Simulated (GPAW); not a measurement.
Set up this calculation in GPAW 26.7.0, as an ASE script.

| Property | Result |
| --- | --- |
| Task | eps q |
| Functional | RPBE |
| Potentials or basis | PAW data sets generated in the run's folder for this functional |
| Cutoff | 650 eV |
| Basis | pw |
| k mesh | 6 × 6 × 6 |
| Occupations | fermi-dirac, width 0.001 eV |
| Spin | no spin polarisation |
| Kernel | RPA |
| Response ecut | 50 eV |
| Maxiter | 150 |
| Response k mesh | 7 × 7 × 7 |
| Response bands | 42 |

The structure of Mg2Ge lies in Mg2Ge.cif:

```cif
data_Mg2Ge
_cell_length_a 6.37800000
_cell_length_b 6.37800000
_cell_length_c 6.37800000
_cell_angle_alpha 90.00000000
_cell_angle_beta 90.00000000
_cell_angle_gamma 90.00000000
_space_group_name_H-M_alt 'Fm-3m'
_space_group_name_Hall '-F 4 2 3'
_space_group_IT_number 225
loop_
_space_group_symop_operation_xyz
'x,y,z'
'-x,-y,-z'
'-y,x,z'
'y,-x,-z'
'-x,-y,z'
'x,y,-z'
'y,-x,z'
'-y,x,-z'
'x,-y,-z'
'-x,y,z'
'-y,-x,-z'
'y,x,z'
'-x,y,-z'
'x,-y,z'
'y,x,-z'
'-y,-x,z'
'z,x,y'
'-z,-x,-y'
'z,-y,x'
'-z,y,-x'
'z,-x,-y'
'-z,x,y'
'z,y,-x'
'-z,-y,x'
'-z,x,-y'
'z,-x,y'
'-z,-y,-x'
'z,y,x'
'-z,-x,y'
'z,x,-y'
'-z,y,x'
'z,-y,-x'
'y,z,x'
'-y,-z,-x'
'x,z,-y'
'-x,-z,y'
'-y,z,-x'
'y,-z,x'
'-x,z,y'
'x,-z,-y'
'-y,-z,x'
'y,z,-x'
'-x,-z,-y'
'x,z,y'
'y,-z,-x'
'-y,z,x'
'x,-z,y'
'-x,z,-y'
'x,y+1/2,z+1/2'
'-x,-y+1/2,-z+1/2'
'-y,x+1/2,z+1/2'
'y,-x+1/2,-z+1/2'
'-x,-y+1/2,z+1/2'
'x,y+1/2,-z+1/2'
'y,-x+1/2,z+1/2'
'-y,x+1/2,-z+1/2'
'x,-y+1/2,-z+1/2'
'-x,y+1/2,z+1/2'
'-y,-x+1/2,-z+1/2'
'y,x+1/2,z+1/2'
'-x,y+1/2,-z+1/2'
'x,-y+1/2,z+1/2'
'y,x+1/2,-z+1/2'
'-y,-x+1/2,z+1/2'
'z,x+1/2,y+1/2'
'-z,-x+1/2,-y+1/2'
'z,-y+1/2,x+1/2'
'-z,y+1/2,-x+1/2'
'z,-x+1/2,-y+1/2'
'-z,x+1/2,y+1/2'
'z,y+1/2,-x+1/2'
'-z,-y+1/2,x+1/2'
'-z,x+1/2,-y+1/2'
'z,-x+1/2,y+1/2'
'-z,-y+1/2,-x+1/2'
'z,y+1/2,x+1/2'
'-z,-x+1/2,y+1/2'
'z,x+1/2,-y+1/2'
'-z,y+1/2,x+1/2'
'z,-y+1/2,-x+1/2'
'y,z+1/2,x+1/2'
'-y,-z+1/2,-x+1/2'
'x,z+1/2,-y+1/2'
'-x,-z+1/2,y+1/2'
'-y,z+1/2,-x+1/2'
'y,-z+1/2,x+1/2'
'-x,z+1/2,y+1/2'
'x,-z+1/2,-y+1/2'
'-y,-z+1/2,x+1/2'
'y,z+1/2,-x+1/2'
'-x,-z+1/2,-y+1/2'
'x,z+1/2,y+1/2'
'y,-z+1/2,-x+1/2'
'-y,z+1/2,x+1/2'
'x,-z+1/2,y+1/2'
'-x,z+1/2,-y+1/2'
'x+1/2,y,z+1/2'
'-x+1/2,-y,-z+1/2'
'-y+1/2,x,z+1/2'
'y+1/2,-x,-z+1/2'
'-x+1/2,-y,z+1/2'
'x+1/2,y,-z+1/2'
'y+1/2,-x,z+1/2'
'-y+1/2,x,-z+1/2'
'x+1/2,-y,-z+1/2'
'-x+1/2,y,z+1/2'
'-y+1/2,-x,-z+1/2'
'y+1/2,x,z+1/2'
'-x+1/2,y,-z+1/2'
'x+1/2,-y,z+1/2'
'y+1/2,x,-z+1/2'
'-y+1/2,-x,z+1/2'
'z+1/2,x,y+1/2'
'-z+1/2,-x,-y+1/2'
'z+1/2,-y,x+1/2'
'-z+1/2,y,-x+1/2'
'z+1/2,-x,-y+1/2'
'-z+1/2,x,y+1/2'
'z+1/2,y,-x+1/2'
'-z+1/2,-y,x+1/2'
'-z+1/2,x,-y+1/2'
'z+1/2,-x,y+1/2'
'-z+1/2,-y,-x+1/2'
'z+1/2,y,x+1/2'
'-z+1/2,-x,y+1/2'
'z+1/2,x,-y+1/2'
'-z+1/2,y,x+1/2'
'z+1/2,-y,-x+1/2'
'y+1/2,z,x+1/2'
'-y+1/2,-z,-x+1/2'
'x+1/2,z,-y+1/2'
'-x+1/2,-z,y+1/2'
'-y+1/2,z,-x+1/2'
'y+1/2,-z,x+1/2'
'-x+1/2,z,y+1/2'
'x+1/2,-z,-y+1/2'
'-y+1/2,-z,x+1/2'
'y+1/2,z,-x+1/2'
'-x+1/2,-z,-y+1/2'
'x+1/2,z,y+1/2'
'y+1/2,-z,-x+1/2'
'-y+1/2,z,x+1/2'
'x+1/2,-z,y+1/2'
'-x+1/2,z,-y+1/2'
'x+1/2,y+1/2,z'
'-x+1/2,-y+1/2,-z'
'-y+1/2,x+1/2,z'
'y+1/2,-x+1/2,-z'
'-x+1/2,-y+1/2,z'
'x+1/2,y+1/2,-z'
'y+1/2,-x+1/2,z'
'-y+1/2,x+1/2,-z'
'x+1/2,-y+1/2,-z'
'-x+1/2,y+1/2,z'
'-y+1/2,-x+1/2,-z'
'y+1/2,x+1/2,z'
'-x+1/2,y+1/2,-z'
'x+1/2,-y+1/2,z'
'y+1/2,x+1/2,-z'
'-y+1/2,-x+1/2,z'
'z+1/2,x+1/2,y'
'-z+1/2,-x+1/2,-y'
'z+1/2,-y+1/2,x'
'-z+1/2,y+1/2,-x'
'z+1/2,-x+1/2,-y'
'-z+1/2,x+1/2,y'
'z+1/2,y+1/2,-x'
'-z+1/2,-y+1/2,x'
'-z+1/2,x+1/2,-y'
'z+1/2,-x+1/2,y'
'-z+1/2,-y+1/2,-x'
'z+1/2,y+1/2,x'
'-z+1/2,-x+1/2,y'
'z+1/2,x+1/2,-y'
'-z+1/2,y+1/2,x'
'z+1/2,-y+1/2,-x'
'y+1/2,z+1/2,x'
'-y+1/2,-z+1/2,-x'
'x+1/2,z+1/2,-y'
'-x+1/2,-z+1/2,y'
'-y+1/2,z+1/2,-x'
'y+1/2,-z+1/2,x'
'-x+1/2,z+1/2,y'
'x+1/2,-z+1/2,-y'
'-y+1/2,-z+1/2,x'
'y+1/2,z+1/2,-x'
'-x+1/2,-z+1/2,-y'
'x+1/2,z+1/2,y'
'y+1/2,-z+1/2,-x'
'-y+1/2,z+1/2,x'
'x+1/2,-z+1/2,y'
'-x+1/2,z+1/2,-y'
loop_
_atom_site_label
_atom_site_type_symbol
_atom_site_symmetry_multiplicity
_atom_site_Wyckoff_symbol
_atom_site_fract_x
_atom_site_fract_y
_atom_site_fract_z
_atom_site_occupancy
Ge1 Ge 4 a 0.0000000000 0.0000000000 0.0000000000 1
Mg1 Mg 8 c 0.2500000000 0.2500000000 0.7500000000 1
```

These files were run (other wordings do the same):

run.py

```python
import numpy as np
import spglib
from ase import Atoms
from ase.dft.bandgap import bandgap
from ase.io import read, write
from gpaw import GPAW, PW, setup_paths
from gpaw.response.df import DielectricFunction

setup_paths.insert(0, '.')

atoms = read('Mg2Ge.cif')
cell, positions, numbers = spglib.find_primitive(
    (atoms.cell[:], atoms.get_scaled_positions(), atoms.numbers), symprec=1e-4)
atoms = Atoms(numbers, cell=cell, scaled_positions=positions, pbc=True)

calc = GPAW(mode=PW(650),
            xc='RPBE',
            kpts={'size': (6, 6, 6), 'gamma': True},
            occupations={'name': 'fermi-dirac', 'width': 0.001},
            nbands=22,
            convergence={'density': 1e-06},
            maxiter=150,
            txt='gpaw.txt')
atoms.calc = calc
energy = atoms.get_potential_energy()
calc.write('gs.gpw')
write('result.traj', atoms)
print(f'Energy: {energy:.6f} eV')
print('Fermi level:', round(calc.get_fermi_level(), 4), 'eV')
print(f'Gap: {bandgap(calc)[0]:.4f} eV, direct: {bandgap(calc, direct=True)[0]:.4f} eV')

dense = calc.fixed_density(kpts={'size': (7, 7, 7), 'gamma': True},
                           nbands=48, convergence={'bands': 42, 'eigenstates': 1e-7},
                           update_fermi_level=True, txt='dense.txt')
dense.write('dense.gpw', mode='all')

df = DielectricFunction('dense.gpw', frequencies=np.array([0.0]), hilbert=False, eta=0.001,
                        ecut=50, nbands=42, txt='df.txt')
for q_c in [[0.1428571429, 0.1428571429, 0.0], [0.2857142857, 0.2857142857, 0.0], [0.4285714286, 0.4285714286, 0.0], [0.7142857143, 0.7142857143, 0.0], [0.8571428571, 0.8571428571, 0.0], [0.1428571429, 0.1428571429, 0.1428571429], [0.2857142857, 0.2857142857, 0.2857142857], [0.4285714286, 0.4285714286, 0.4285714286], [0.7142857143, 0.7142857143, 0.7142857143], [0.8571428571, 0.8571428571, 0.8571428571]]:
    e0, e = df.get_dielectric_function(xc='RPA', q_c=q_c, filename=None)
    q = np.linalg.norm(2 * np.pi * np.array(q_c) @ atoms.cell.reciprocal())
    print(q_c, f'|q| = {q:.4f} 1/A: eps {e0[0].real:.4f} without, {e[0].real:.4f} with local fields')
```

Potentials or basis: PAW data sets generated in the run's folder for this functional, pw.

Launch:

```sh
$ gpaw-setup -f RPBE Ge Mg
$ OMP_NUM_THREADS=1 python run.py
```

It gave:

```
Band gap on the k mesh : 0.15 eV, indirect (least direct gap 1.18 eV)
```

Caveat: an odd mesh through Γ misses points on the zone boundary, where band edges often lie.

Run time: 3.5 min on 1 thread of Arm Neoverse V1, on a shared host, peak memory 0.33 GiB.
